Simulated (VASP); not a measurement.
# Li4HN (I4_1/a) in VASP: further runs

One crystal, Li4HN, is run at these levels: PBE, revPBE+D3; tasks: single point.

Everything below comes from runs of VASP 6.6.1. Logs are shortened: lines on timing, memory, paths and dates and some standing lists are left out, and cuts for length are marked.

### Step 1. The crystal as given

Symmetry: I4_1/a, No. 88, tetragonal system. The conventional cell has a = 4.877 Å, b = 4.877 Å, c = 9.877 Å, α = 90.00°, β = 90.00°, γ = 90.00°. Around N (site symmetry -4) lie 8 Li at 2.02 to 2.07 Å. Around Li (site symmetry 1) lie 1 H at 1.95 Å and 2 N at 2.02 to 2.07 Å and 1 Li at 2.17 Å. H (site symmetry -4) is surrounded by 4 Li at 1.95 Å.

### Step 2. Single point, PBE

Input file INCAR:

```
ALGO = Normal
EDIFF = 1E-6
ENCUT = 550
GGA = PE
ISIF = 2
ISMEAR = 0
LASPH = True
LCHARG = False
LREAL = False
LWAVE = False
NELM = 80
PREC = Accurate
SIGMA = 0.05
```

Input file KPOINTS:

```
k-points
0
Gamma
  8 8 8
```

Input file POSCAR:

```
Li4HN
1.0
   -2.4382500000      2.4382500000      4.9384500000
    2.4382500000     -2.4382500000      4.9384500000
    2.4382500000      2.4382500000     -4.9384500000
N Li H
2 8 2
Cartesian
    0.0000000000      0.0000000000      0.0000000000
    0.0000000000      2.4382500000      2.4692250000
    1.0026084000      3.3842910000      0.9195393900
    0.9460410000      3.8738916000     -1.5496856100
    1.4356416000     -0.9460410000      5.8579893900
    1.4922090000     -1.4356416000      3.3887643900
    1.4356416000      1.4922090000      6.4881356100
    1.4922090000      1.0026084000     -0.9195393900
    1.0026084000      0.9460410000      1.5496856100
    0.9460410000      1.4356416000      4.0189106100
    0.0000000000      0.0000000000      4.9384500000
    2.4382500000      0.0000000000      2.4692250000
```

Potentials or basis: VASP PAW PBE potentials, release 64 (N_GW, Li_GW, H_GW).

On the command line:

```
> cat potpaw_PBE.64/N_GW/POTCAR potpaw_PBE.64/Li_GW/POTCAR potpaw_PBE.64/H_GW/POTCAR > POTCAR
> mpirun -np 1 vasp_std > vasp.out
```

OUTCAR:

```text
EDIFF = 1E-6
   ENCUT = 550
   GGA = PE
   ISIF = 2
   ISMEAR = 0
   LASPH = True
   LREAL = False
   NELM = 80
   PREC = Accurate

 ion  position               nearest neighbor table
   1  0.000  0.000  0.000-   3 2.02   5 2.02  10 2.02   8 2.02   4 2.07   9 2.07   7 2.07   6 2.07

   2  0.750  0.250  0.500-   7 2.02   9 2.02   6 2.02   4 2.02   8 2.07   5 2.07   3 2.07  10 2.07

   3  0.787  0.299  0.900-  11 1.95   1 2.02   2 2.07   7 2.17   4 2.52   6 2.52   9 2.52   9 2.52
                             5 2.76   7 2.99  10 3.05   8 3.05  10 3.14   8 3.14
   4  0.638  0.037  0.988-  12 1.95   2 2.02   1 2.07   8 2.17   3 2.52   5 2.52  10 2.52  10 2.52
                             6 2.76   8 2.99   9 3.05   7 3.05   9 3.14   7 3.14
   5  0.399  0.888  0.100-  11 1.95   1 2.02   2 2.07   9 2.17   6 2.52   4 2.52   7 2.52   7 2.52
                             3 2.76   9 2.99  10 3.05   8 3.05  10 3.14   8 3.14
   6  0.049  0.649  0.012-  12 1.95   2 2.02   1 2.07  10 2.17   3 2.52   5 2.52   8 2.52   8 2.52
                             4 2.76  10 2.99   7 3.05   9 3.05   7 3.14   9 3.14
   7  0.963  0.951  0.600-  12 1.95   2 2.02   1 2.07   3 2.17   8 2.52  10 2.52   5 2.52   5 2.52
                             9 2.76   3 2.99   6 3.05   4 3.05   6 3.14   4 3.14
   8  0.112  0.213  0.512-  11 1.95   1 2.02   2 2.07   4 2.17   7 2.52   9 2.52   6 2.52   6 2.52
                            10 2.76   4 2.99   5 3.05   3 3.05   5 3.14   3 3.14
   9  0.351  0.362  0.400-  12 1.95   2 2.02   1 2.07   5 2.17  10 2.52   8 2.52   3 2.52   3 2.52
                             7 2.76   5 2.99   6 3.05   4 3.05   6 3.14   4 3.14
  10  0.701  0.601  0.488-  11 1.95   1 2.02   2 2.07   6 2.17   7 2.52   9 2.52   4 2.52   4 2.52
                             8 2.76   6 2.99   3 3.05   5 3.05   3 3.14   5 3.14
  11  0.500  0.500  0.000-  10 1.95   8 1.95   3 1.95   5 1.95
  12  0.250  0.750  0.500-   6 1.95   4 1.95   7 1.95   9 1.95

  LATTYP: Found a body centered tetragonal cell.
 ALAT       =     4.8765000000
 C/A-ratio  =     2.0254075669

  Lattice vectors:

 A1 = (  -2.4382500000,   2.4382500000,   4.9384500000)
 A2 = (   2.4382500000,  -2.4382500000,   4.9384500000)
 A3 = (   2.4382500000,   2.4382500000,  -4.9384500000)

Analysis of symmetry for initial positions (statically):
=====================================================================
 Subroutine PRICEL returns:
 Original cell was already a primitive cell.

 Routine SETGRP: Setting up the symmetry group for a
 body centered tetragonal supercell.

 Subroutine GETGRP returns: Found  8 space group operations
 (whereof  4 operations were pure point group operations)
 out of a pool of 16 trial point group operations.

[... 155 lines left out ...]
     AMIX     =   0.40;   BMIX     =  1.00
     AMIX_MAG =   1.60;   BMIX_MAG =  1.00
  volume/ion in A,a.u.               =       9.79        66.04
  Fermi-wavevector in a.u.,A,eV,Ry     =   0.907436  1.714805 11.203572  0.823439
  Thomas-Fermi vector in A             =   2.031243
   LORBIT       =      0    0 simple, 1 ext, 2 COOP (PROOUT), +10 PAW based schemes
   GGA     = PE    functional components
   LHFCALC =     F    Hartree Fock is set to
   AEXX    =    0.0000 exact exchange contribution
   IVDW    =     0    specifies the selected vdW correction
   LEPSILON=     F    determine dielectric tensor
   LRPA    =     F    only Hartree local field effects (RPA)
 non-spin polarized calculation
 Gauss-broadening in eV      SIGMA  =   0.05
  energy-cutoff  :      550.00
  volume of cell :      117.44
 maximum number of plane-waves:      3491
 NGX is ok and might be reduce to    48
   NGX = 23   NGY = 23   NGZ = 23

 number of electron      20.0000000 magnetization

 Free energy of the ion-electron system (eV)
  ---------------------------------------------------
  ext. energy  EPLUGINS =         0.00000000
  ---------------------------------------------------
  free energy    TOTEN  =       -43.43726714 eV

  energy without entropy =      -43.43726714  energy(sigma->0) =      -43.43726714

 E-fermi :  -1.4919     XC(G=0):  -8.3199

 val. band max:       -1.7542726222   @ k =  -0.3750  -0.2500  -0.2500
 cond. band min:       0.3003761358   @ k =   0.0000   0.0000   0.0000
 fundamental gap:      2.0546487580
 Fermi energy:        -1.4918604662

 k-point     1 :       0.0000    0.0000    0.0000
  band No.  band energies     occupation
      1     -13.0013      2.00000
      2     -12.7919      2.00000
      3      -5.9299      2.00000
      4      -4.4980      2.00000
      5      -3.0603      2.00000
      6      -2.6372      2.00000
[... 457 lines left out ...]
      4      -4.8448      2.00000
      5      -3.3819      2.00000
      6      -3.2473      2.00000
[... 9 lines left out ...]
     16       5.3724      0.00000
     17       6.3751      0.00000

 [... further k-points ...]

------------------------ aborting loop because EDIFF is reached ----------------------------------------

  FORCE on cell =-STRESS in cart. coord.  units (eV):
  Direction    XX          YY          ZZ          XY          YZ          ZX
  --------------------------------------------------------------------------------------
  -------------------------------------------------------------------------------------
  Total       -0.1227162     -0.1227162      0.1207307     -0.0000013      0.0000000      0.0000000
  in kB       -1.6741920     -1.6741920      1.6471051     -0.0000179      0.0000000      0.0000000
  external PRESSURE =      -0.5670929 kB  Pullay stress =       0.0000000 kB

 VOLUME and BASIS-vectors are now :
 -----------------------------------------------------------------------------
  energy-cutoff  :      550.00
  volume of cell :      117.44
      direct lattice vectors                 reciprocal lattice vectors
    -2.438250000  2.438250000  4.938450000     0.000000000  0.205065108  0.101246342
     2.438250000 -2.438250000  4.938450000     0.205065108  0.000000000  0.101246342
     2.438250000  2.438250000 -4.938450000     0.205065108  0.205065108  0.000000000

 POSITION                                       TOTAL-FORCE (eV/Angst)
 -----------------------------------------------------------------------------------
      0.00000      0.00000      0.00000         0.000000      0.000000     -0.000000
      0.00000      2.43825      2.46922         0.000000      0.000000     -0.000000
      1.00261      3.38429      0.91954         0.058793     -0.035705     -0.027200
      0.94604      3.87389     -1.54969        -0.035705     -0.058793     -0.027200
      1.43564     -0.94604      5.85799        -0.058793      0.035705     -0.027200
      1.49221     -1.43564      3.38876         0.035705      0.058793     -0.027200
      1.43564      1.49221      6.48814        -0.058793      0.035705      0.027200
      1.49221      1.00261     -0.91954         0.035705      0.058793      0.027200
      1.00261      0.94604      1.54969         0.058793     -0.035705      0.027200
      0.94604      1.43564      4.01891        -0.035705     -0.058793      0.027200
      0.00000      0.00000      4.93845         0.000000      0.000000     -0.000000
      2.43825      0.00000      2.46922         0.000000      0.000000     -0.000000
 -----------------------------------------------------------------------------------
    total drift:                                0.000000     -0.000000      0.000000

  FREE ENERGIE OF THE ION-ELECTRON SYSTEM (eV)
  ---------------------------------------------------
  free  energy   TOTEN  =       -43.4372671432 eV

  energy  without entropy=      -43.4372671432  energy(sigma->0) =      -43.43726714
```

Wall time 2.4 min (1 thread of Intel Xeon 6975P-C (Granite Rapids), shared host); peak memory 0.43 GiB.

What came out:

* Free energy: -43.4373 eV
* Pressure: -0.1 GPa
* Largest force: 0.074 eV/Å
* Band gap on the k mesh: 2.05 eV, indirect (least direct gap 2.43 eV)

Forces on the atoms (eV/Å):
```
N    0.000  0.000  0.000
N    0.000  0.000  0.000
Li   0.059 -0.036 -0.027
Li  -0.036 -0.059 -0.027
Li  -0.059  0.036 -0.027
Li   0.036  0.059 -0.027
Li  -0.059  0.036  0.027
Li   0.036  0.059  0.027
Li   0.059 -0.036  0.027
Li  -0.036 -0.059  0.027
H    0.000  0.000  0.000
H    0.000  0.000  0.000
```

Stress tensor (GPa, compression positive):
```
-0.17  0.00  0.00
 0.00 -0.17  0.00
 0.00  0.00  0.16
```

### Step 3. Single point, PBE

Input file run.py:

```python
from ase.calculators.vasp import Vasp
from ase.dft.bandgap import bandgap
from ase.spacegroup import crystal

atoms = crystal(
    ['N', 'Li', 'H'],
    basis=[[0.0, 0.0, 0.0], [0.2056, 0.694, 0.0931], [0.5, 0.5, 0.0]],
    spacegroup=88,
    setting=1,
    cellpar=[4.8765, 4.8765, 9.8769, 90.0, 90.0, 90.0],
    primitive_cell=True,
)
calc = Vasp(
    directory='calc',
    xc='pbe',
    pp='PBE',
    setups={'base': 'minimal', 'Li': '_GW', 'N': '_GW', 'H': '_GW'},
    prec='Accurate',
    encut=550,
    ediff=1e-06,
    ismear=0,
    sigma=0.05,
    lreal=False,
    lasph=True,
    nelm=80,
    algo='Normal',
    isif=2,
    lwave=False,
    lcharg=False,
    kpts=[8, 8, 8],
    gamma=True,
)
atoms.calc = calc

print('energy (eV):', atoms.get_potential_energy())
print('free energy (eV):', atoms.get_potential_energy(force_consistent=True))
print('forces (eV/A):')
print(atoms.get_forces())
print('stress (eV/A^3, Voigt):', atoms.get_stress())
print('Fermi level (eV):', calc.get_fermi_level())
gap, top, bottom = bandgap(calc)
print('band gap (eV):', gap, 'from (spin, k, band)', top, 'to', bottom)
```

Potentials or basis: VASP PAW PBE potentials, release 64 (Li_GW, N_GW, H_GW).

On the command line:

```
> python run.py
```

Output:

```text
energy (eV): -43.43726717
free energy (eV): -43.43726717
forces (eV/A):
[[-0.0587928   0.03570521 -0.0271996 ]
 [ 0.03570521  0.0587928  -0.0271996 ]
 [-0.03570521 -0.0587928  -0.0271996 ]
 [ 0.03570521  0.0587928   0.0271996 ]
 [ 0.          0.          0.        ]
 [ 0.          0.          0.        ]
 [ 0.0587928  -0.03570521 -0.0271996 ]
 [-0.0587928   0.03570521  0.0271996 ]
 [ 0.0587928  -0.03570521  0.0271996 ]
 [-0.03570521 -0.0587928   0.0271996 ]
 [ 0.          0.          0.        ]
 [ 0.         -0.          0.        ]]
stress (eV/A^3, Voigt): [ 1.04494369e-03  1.04494369e-03 -1.02804226e-03 -0.00000000e+00
 -0.00000000e+00 -1.11660598e-08]
Fermi level (eV): -1.49186046
band gap (eV): 2.0547 from (spin, k, band) (0, np.int64(37), np.int64(9)) to (0, np.int64(0), np.int64(10))
```

OUTCAR:

```text
ENCUT = 550.000000
   EDIFF = 1.00e-06
   GGA = PE
   PREC = Accurate
   ISIF = 2
   ISMEAR = 0
   NELM = 80
   LASPH = .TRUE.
   LREAL = .FALSE.

 ion  position               nearest neighbor table
   1  0.399  0.888  0.100-  11 1.95   9 2.02  10 2.07   7 2.17   2 2.52   3 2.52   6 2.52   6 2.52
[... 737 lines left out ...]

 POSITION                                       TOTAL-FORCE (eV/Angst)
 -----------------------------------------------------------------------------------
      1.43564     -0.94604      5.85799        -0.058793      0.035705     -0.027200
      1.49221     -1.43564      3.38876         0.035705      0.058793     -0.027200
      0.94604      3.87389     -1.54969        -0.035705     -0.058793     -0.027200
      1.49221      1.00261     -0.91954         0.035705      0.058793      0.027200
      1.00261      3.38429      0.91954         0.058793     -0.035705     -0.027200
      1.43564      1.49221      6.48814        -0.058793      0.035705      0.027200
      1.00261      0.94604      1.54969         0.058793     -0.035705      0.027200
      0.94604      1.43564      4.01891        -0.035705     -0.058793      0.027200
      0.00000      0.00000      0.00000         0.000000      0.000000      0.000000
      0.00000      2.43825      2.46922         0.000000      0.000000      0.000000
      0.00000      0.00000      4.93845         0.000000      0.000000      0.000000
      2.43825      0.00000      2.46922         0.000000     -0.000000      0.000000
 -----------------------------------------------------------------------------------
    total drift:                                0.000000     -0.000000      0.000000

  FREE ENERGIE OF THE ION-ELECTRON SYSTEM (eV)
  ---------------------------------------------------
  free  energy   TOTEN  =       -43.4372671653 eV

  energy  without entropy=      -43.4372671653  energy(sigma->0) =      -43.43726717
```

INCAR:

```text
ENCUT = 550.000000
SIGMA = 0.050000
EDIFF = 1.00e-06
ALGO = Normal
GGA = PE
PREC = Accurate
ISIF = 2
ISMEAR = 0
NELM = 80
LASPH = .TRUE.
LCHARG = .FALSE.
LWAVE = .FALSE.
LREAL = .FALSE.
```

Wall time 2.5 min (1 thread of Intel Xeon 6975P-C (Granite Rapids), shared host); peak memory 0.43 GiB.

Results:

| Item | Value |
| --- | --- |
| Free energy | -43.4373 eV |
| Pressure | -0.1 GPa |
| Largest force | 0.074 eV/Å |
| Band gap on the k mesh | 2.05 eV, indirect (least direct gap 2.43 eV) |

Forces in eV/Å, atoms in the order of the input:
```
Li  -0.059  0.036 -0.027
Li   0.036  0.059 -0.027
Li  -0.036 -0.059 -0.027
Li   0.036  0.059  0.027
N    0.000  0.000  0.000
N    0.000  0.000  0.000
Li   0.059 -0.036 -0.027
Li  -0.059  0.036  0.027
Li   0.059 -0.036  0.027
Li  -0.036 -0.059  0.027
H    0.000  0.000  0.000
H    0.000  0.000  0.000
```

Levels at points of the mesh, in eV from the valence-band top:
| k point | band 6 | band 7 | band 8 | band 9 | band 10 | band 11 | band 12 | band 13 | band 14 | band 15 |
| --- | --- | --- | --- | --- | --- | --- | --- | --- | --- | --- |
| (0.00, 0.00, 0.00) | -0.88 | -0.88 | -0.83 | -0.37 | -0.37 | 2.05 | 4.24 | 4.52 | 4.72 | 4.72 |
| (0.50, 0.00, 0.00) | -0.81 | -0.72 | -0.55 | -0.55 | -0.26 | 2.39 | 2.93 | 4.12 | 5.54 | 5.72 |
| (0.50, 0.50, 0.00) | -1.82 | -1.00 | -1.00 | -0.15 | -0.15 | 3.55 | 3.55 | 4.60 | 4.60 | 6.77 |
| (0.50, 0.50, 0.50) | -0.87 | -0.60 | -0.60 | -0.34 | -0.34 | 4.06 | 4.06 | 4.52 | 4.52 | 5.18 |

[end of part 1 of 2]
